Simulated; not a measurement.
H in its lowest state found on the top face of a (101) slab of Sn (I4/mmm (No. 139)), 3 planes, outer planes Sn (top) and Sn (bottom); 1 a cell of 9.72 Å², its atoms last:

```
Sn H
1.0
     3.23465    0.00000    0.00000
    -1.61733    3.00604    0.00000
     0.00000    0.00000   24.45316
Sn H
3 1
Direct
  0.28947 0.57894 0.34760
  0.60470 0.20940 0.45290
  0.68080 0.36161 0.58111
  0.67177 0.34353 0.65308
```

All numbers below come from DFT PBEsol, scalar-relativistic, plane waves, PAW. Cutoff 420 eV; k points 10×10×1 on the computed 4-atom cell (Γ-centred); Gaussian smearing, width 0.10 eV; no spin polarisation. The cell repeats along c with a dipole correction in the vacuum.

The clean top face has a work function of 3.90 eV. Adsorption changes the slab's dipole along +c by Δp = -0.0631 e·Å a cell (-0.30 D an adsorbate).

(1) What change of work function does the Helmholtz equation give?

(2) How does that compare with the calculation?

(3) What does the sign say about the electrons?

## Answers

(1) A sheet of dipoles makes a step in an electron's potential energy of −e·Δp/(ε0·A), and e/ε0 = 180.95 eV·Å for Δp in e·Å: −180.95 × (-0.0631)/9.72 = +1.17 eV. This is the change of φ(top) − φ(bottom). If the bottom face is unmoved, φ(top) becomes 5.07 eV.

(2) φ(top) changes by +1.26 eV and φ(bottom) by +0.09 eV, so their difference changes by +1.17 eV. The slab is thin enough for the adsorbate to shift the Fermi level against the bottom face too.

(3) The change of dipole points into the surface (negative end outward), so the work function rises. Electrons gather on the vacuum side. Δp also holds the adsorbate's own dipole and the moves of the surface atoms, so it isn't a charge transfer alone.

The reference crystal is a form of Sn, which isn't its usual structure.

Wall times, where recorded: PBEsol cell relaxation, 20 s; PBEsol single point, 27 s; PBEsol relaxation (4 runs, 3 to 4 atoms), 2.3 to 9.8 min each. They ran on one thread of various AMD EPYC and Intel Xeon processors (where recorded). Launch command of the longest: `dft run input.yaml --threads 1 --pin off --max-ram 2560MiB --backend cpu --events-out ev --progress --plain --runs-dir out`. Each time covers all that its run computed. Some hosts were shared, and the program was a development build.
